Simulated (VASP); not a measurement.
# YN (Fm-3m) in VASP: a series of runs, part 2 of 2

VASP 6.6.1. Earlier steps stand in the parts before.

**3. Single point, PBE**

INCAR reads:

```
SYSTEM = YN
PREC = Accurate ; ENCUT = 550
EDIFF = 1E-6 ; ISMEAR = 0
SIGMA = 0.02 ; LREAL = .FALSE.
LASPH = .TRUE. ; NELM = 60
ALGO = Fast ; ISIF = 2
LWAVE = .FALSE. ; LCHARG = .FALSE.
GGA = PE ; NBANDS = 15
```

KPOINTS reads:

```
Automatic mesh
0
G
  9 9 9
  0 0 0
```

POSCAR reads:

```
YN
1.0
    0.0000000000      2.4385000000      2.4385000000
    2.4385000000      0.0000000000      2.4385000000
    2.4385000000      2.4385000000      0.0000000000
Y N
1 1
Cartesian
    0.0000000000      0.0000000000      0.0000000000
    2.4385000000      2.4385000000      2.4385000000
```

Potentials or basis: VASP PAW PBE potentials, release 64 (Y_sv_GW, N_GW).

The run is started by

```sh
$ cat potpaw_PBE.64/Y_sv_GW/POTCAR potpaw_PBE.64/N_GW/POTCAR > POTCAR
$ mpirun -np 1 vasp_std > vasp.out
```

Run time: 22 s. Hardware: 1 thread of Intel Xeon Platinum 8488C (Sapphire Rapids), shared host; peak memory 0.16 GiB.

The run converged. Its results:

```
Free energy            : -20.3769 eV
Pressure               : 2.6 GPa
Band gap on the k mesh : 0.24 eV, indirect (least direct gap 0.64 eV)
```

Levels at points of the mesh, in eV from the valence-band top:
```
           k point  band 4  band 5  band 6  band 7  band 8  band 9  band 10  band 11  band 12  band 13
(0.00, 0.00, 0.00)  -20.41  -12.90    0.00    0.00    0.00    3.16     3.16     3.16     4.25     5.16
```

Caveat: an odd mesh through Γ misses points on the zone boundary, where band edges often lie.

**4. Single point, PBE**

run.py reads:

```python
from ase.calculators.vasp import Vasp
from ase.dft.bandgap import bandgap
from ase.io import read

atoms = read('POSCAR')
calc = Vasp(
    directory='calc',
    xc='pbe',
    pp='PBE',
    setups='gw',
    prec='Accurate',
    encut=550,
    ediff=1e-07,
    ismear=0,
    sigma=0.02,
    lreal=False,
    lasph=True,
    nelm=100,
    algo='Normal',
    isif=2,
    lwave=False,
    lcharg=False,
    kpts=[9, 9, 9],
    gamma=True,
    nbands=15,
)
atoms.calc = calc

print('energy (eV):', atoms.get_potential_energy())
print('free energy (eV):', atoms.get_potential_energy(force_consistent=True))
print('forces (eV/A):')
print(atoms.get_forces())
print('stress (eV/A^3, Voigt):', atoms.get_stress())
print('Fermi level (eV):', calc.get_fermi_level())
gap, top, bottom = bandgap(calc)
print('band gap (eV):', gap, 'from (spin, k, band)', top, 'to', bottom)
```

Changes to POSCAR since step 3:

```diff
@@ -7,4 +7,4 @@
 1 1
-Cartesian
+Direct
     0.0000000000      0.0000000000      0.0000000000
-    2.4385000000      2.4385000000      2.4385000000
+    0.5000000000      0.5000000000      0.5000000000
```

The run is started by

```sh
$ python run.py
```

Run time: 36 s. Hardware: 1 thread of Intel Xeon Platinum 8488C (Sapphire Rapids), shared host; peak memory 0.17 GiB.

It converged, with:

- Free energy: -20.3769 eV
- Pressure: 2.6 GPa
- Band gap on the k mesh: 0.24 eV, indirect (least direct gap 0.64 eV)

Levels at points of the mesh, in eV from the valence-band top:
| k point | band 5 | band 6 | band 7 | band 8 | band 9 | band 10 | band 11 | band 12 |
| --- | --- | --- | --- | --- | --- | --- | --- | --- |
| (0.00, 0.00, 0.00) | -12.90 | 0.00 | 0.00 | 0.00 | 3.15 | 3.15 | 3.15 | 4.24 |

Caveat: an odd mesh through Γ misses points on the zone boundary, where band edges often lie.

**5. Single point, PBE**

INCAR reads:

```
SYSTEM = YN
PREC = Accurate ; ENCUT = 450
EDIFF = 1E-6 ; ISMEAR = 0
SIGMA = 0.02 ; LREAL = .False.
LASPH = .True. ; NELM = 100
ALGO = Fast ; ISIF = 2
LWAVE = .False. ; LCHARG = .True.
GGA = PE ; LELF = .True.
LVHAR = .True. ; NBANDS = 15
```

KPOINTS reads:

```
regular mesh
0
Gamma
  4 4 4
  0 0 0
```

POSCAR is that of step 4.

The run is started by

```sh
$ cat potpaw_PBE.64/Y_sv_GW/POTCAR potpaw_PBE.64/N_GW/POTCAR > POTCAR
$ mpirun -np 1 vasp_std > vasp.out
```

Run time: 6.8 s. Hardware: 1 thread of Intel Xeon 6975P-C (Granite Rapids), shared host; peak memory 0.14 GiB.

Results (log left out):

```
Free energy            : -20.3065 eV
Band gap on the k mesh : 0.10 eV, indirect (least direct gap 0.49 eV)
```

Levels at points of the mesh, in eV from the valence-band top:
```csv
k point,band 6,band 7,band 8,band 9,band 10,band 11
"(0.00, 0.00, 0.00)",0.00,0.00,0.00,3.08,3.08,3.08
"(0.50, 0.00, 0.00)",-4.12,-2.29,-2.29,5.69,6.35,6.35
"(0.50, 0.50, 0.00)",-1.51,-0.39,-0.39,0.10,6.82,7.25
```

Caveat: the k mesh is coarse (spacing up to 0.56 Å⁻¹), so the values aren't converged; the cutoff is under 1.25 times the usual one of these potentials, so pressure, stress and relaxed cells hold a basis-set (Pulay) error.

**6. Single point, PBE**

INCAR reads:

```
  PREC = Accurate
  ENCUT = 400
  EDIFF = 1E-6
  ISMEAR = 0
  SIGMA = 0.02
  LREAL = False
  LASPH = True
  NELM = 100
  ALGO = Normal
  ISIF = 2
  LWAVE = False
  LCHARG = True
  GGA = PE
  LELF = True
  LVHAR = True
```

KPOINTS reads:

```
regular mesh
0
Gamma
  5 5 5
```

POSCAR is that of step 5.

Potentials or basis: VASP PAW PBE potentials, release 64 (Y_sv_GW, N_GW).

The run is started by

```sh
$ cat potpaw_PBE.64/Y_sv_GW/POTCAR potpaw_PBE.64/N_GW/POTCAR > POTCAR
$ mpirun -np 1 vasp_std > vasp.out
```

OUTCAR:

```text
PREC = Accurate
   ENCUT = 400
   EDIFF = 1E-6
   ISMEAR = 0
   LREAL = False
   LASPH = True
   NELM = 100
   ISIF = 2
   GGA = PE

 ion  position               nearest neighbor table
   1  0.000  0.000  0.000-
   2  0.500  0.500  0.500-

  LATTYP: Found a face centered cubic cell.
 ALAT       =     4.8770000000

  Lattice vectors:

 A1 = (   0.0000000000,   2.4385000000,   2.4385000000)
 A2 = (   2.4385000000,   0.0000000000,   2.4385000000)
[... 318 lines left out ...]

------------------------ aborting loop because EDIFF is reached ----------------------------------------

  FORCE on cell =-STRESS in cart. coord.  units (eV):
  Direction    XX          YY          ZZ          XY          YZ          ZX
  --------------------------------------------------------------------------------------
  -------------------------------------------------------------------------------------
  Total       -0.1781200     -0.1781200     -0.1781200     -0.0000000      0.0000000      0.0000000
  in kB       -9.8406768     -9.8406768     -9.8406768     -0.0000000      0.0000000      0.0000000
  external PRESSURE =      -9.8406768 kB  Pullay stress =       0.0000000 kB

 VOLUME and BASIS-vectors are now :
 -----------------------------------------------------------------------------
  energy-cutoff  :      400.00
  volume of cell :       29.00
      direct lattice vectors                 reciprocal lattice vectors
     0.000000000  2.438500000  2.438500000    -0.205044084  0.205044084  0.205044084
     2.438500000  0.000000000  2.438500000     0.205044084 -0.205044084  0.205044084
     2.438500000  2.438500000  0.000000000     0.205044084  0.205044084 -0.205044084

 POSITION                                       TOTAL-FORCE (eV/Angst)
 -----------------------------------------------------------------------------------
      0.00000      0.00000      0.00000         0.000000      0.000000      0.000000
      2.43850      2.43850      2.43850         0.000000      0.000000     -0.000000
 -----------------------------------------------------------------------------------
    total drift:                                0.000000     -0.000000     -0.000000

  FREE ENERGIE OF THE ION-ELECTRON SYSTEM (eV)
  ---------------------------------------------------
  free  energy   TOTEN  =       -20.3199176654 eV

  energy  without entropy=      -20.3199176654  energy(sigma->0) =      -20.31991767
```

stdout:

```text
POSCAR found type information on POSCAR Y N
 POSCAR found :  2 types and       2 ions
 scaLAPACK will be used
 LDA part: xc-table for (Slater+PW92), standard interpolation
 POSCAR, INCAR and KPOINTS ok, starting setup
 FFT: planning ... GRIDC
 FFT: planning ... GRID_SOFT
 FFT: planning ... GRID
 WAVECAR not read
 entering main loop
```

Wall time 7.4 s (1 thread of Intel Xeon Platinum 8559C (Emerald Rapids), shared host); peak memory 0.14 GiB.

The run converged, but a check on its numbers failed (symmetry, net force, bounds or a known fault of this set-up), so they aren't taken as properties of the crystal.

Caveat: the k mesh is coarse (spacing up to 0.45 Å⁻¹), so the values aren't converged; the cutoff lies under the usual one of these potentials, so the numbers hold a large basis-set error; an odd mesh through Γ misses points on the zone boundary, where band edges often lie.

**7. Overview**

```csv
task,level,potentials or basis,cell,k mesh,cutoff (eV),smearing,optimiser,mesh quality,gap on the mesh (eV),pressure (GPa)
relaxation of cell and atoms,vdW-DF-cx,"VASP PAW PBE potentials, release 64 (Y_sv, N_s)",relaxed,9 × 9 × 9,480,gaussian 0.01 eV,BFGSLineSearch,not flagged,0.19,-0.2
single point,PBE,"VASP PAW PBE potentials, release 64 (Y_sv_GW, N_GW)",as given,9 × 9 × 9,550,gaussian 0.02 eV,-,not flagged,0.24,2.6
single point,PBE,"VASP PAW PBE potentials, release 64 (Y_sv_GW, N_GW)",as given,4 × 4 × 4,450,gaussian 0.02 eV,-,coarse,0.10,-
```

Alike in all rows: no spin polarisation.

Caveats: some runs use coarse meshes; an odd mesh through Γ misses points on the zone boundary, where band edges often lie (some runs); the PAW data sets were made with another functional, which shifts forces and pressure a little (some runs); the cutoff is under 1.25 times the usual one of these potentials, so pressure, stress and relaxed cells hold a basis-set (Pulay) error (some runs).

Total energies depend on the potentials used, so only differences within one code and one set of settings carry meaning.
